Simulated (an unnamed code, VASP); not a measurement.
# AgBr: VASP beside the unnamed code

INCAR

```
SYSTEM = AgBr
PREC = Accurate
ENCUT = 520
EDIFF = 1E-7
ISMEAR = -1
SIGMA = 0.05
LREAL = .False.
LASPH = .True.
NELM = 100
ALGO = Normal
ISIF = 2
LWAVE = .False.
LCHARG = .False.
GGA = PS
NBANDS = 16
```

Contents of KPOINTS:

```
regular mesh
0
Gamma
  8 8 8
  0 0 0
```

The input POSCAR:

```
AgBr
1.0
    0.0000000000      2.8115590699      2.8115590699
    2.8115590699      0.0000000000      2.8115590699
    2.8115590699      2.8115590699      0.0000000000
Ag Br
1 1
Direct
    0.0000000000      0.0000000000      0.0000000000
    0.5000000000      0.5000000000      0.5000000000
```

File input.yaml:

```yaml
crystal:
  lattice:
    - [0.0, 2.8115590699, 2.8115590699]
    - [2.8115590699, 0.0, 2.8115590699]
    - [2.8115590699, 2.8115590699, 0.0]
  atoms:
    - { symbol: Ag, position: [0.0, 0.0, 0.0] }
    - { symbol: Br, position: [0.5, 0.5, 0.5] }
hamiltonian:
  xc: pbesol
  pseudopotentials: { kind: paw }
kpoints:
  mp_grid: { grid: [8, 8, 8] }
scf:
  occupations: { method: fermi_dirac, width: 0.05 }
output:
  forces: true
  stress: true
  eigenvalues: true
```

Change from the starting cell: volume scaled by 0.94.

Alike in both runs: task single point; functional PBEsol; k mesh 8 × 8 × 8; occupations fermi-dirac, width 0.05 eV; no spin polarisation.

```csv
,VASP,unnamed code
version,VASP 6.6.1,unnamed code
potentials or method,"VASP PAW PBE potentials, release 64 (Ag, Br)",unnamed-code PAW
plane-wave cutoff (eV),520,420
valence electrons in the cell,18,26
```

```tsv
	VASP	unnamed code	unnamed code less VASP
gap on the k mesh at the Fermi level (eV)	0.50	0.50	0.000
least direct gap on the mesh (eV)	2.68	2.68	+0.001
pressure (GPa)	1.5	1.5	+0.05
```

With one functional, cell and mesh, what is left measures potentials, basis and numerics. The two sets of potentials don't hold the same shells in valence.

Caveats: the PAW data sets were made with another functional, which shifts forces and pressure a little (VASP); the PAW data sets come from PBE, with cores solved anew for the run's functional, which leaves a small shift of forces and pressure (unnamed code). A k mesh can miss the band edges.

Time and hardware:

|  | VASP | unnamed code |
| --- | --- | --- |
| wall time | not given | 0.86 s |
| run on | 1 core | 2 threads |
| processor | Intel Xeon Platinum 8375C (Ice Lake) | Arm Neoverse V1 |
| launch command | `mpirun -np 1 vasp_std > vasp.out` | `dft run input.yaml --threads 2 --pin off --max-ram 5120MiB --backend cpu --events-out ev --progress --plain --runs-dir out` |

Each run was timed once on a shared host, so it is rough. A time includes anything else that the run computed. The unnamed code was a development build.
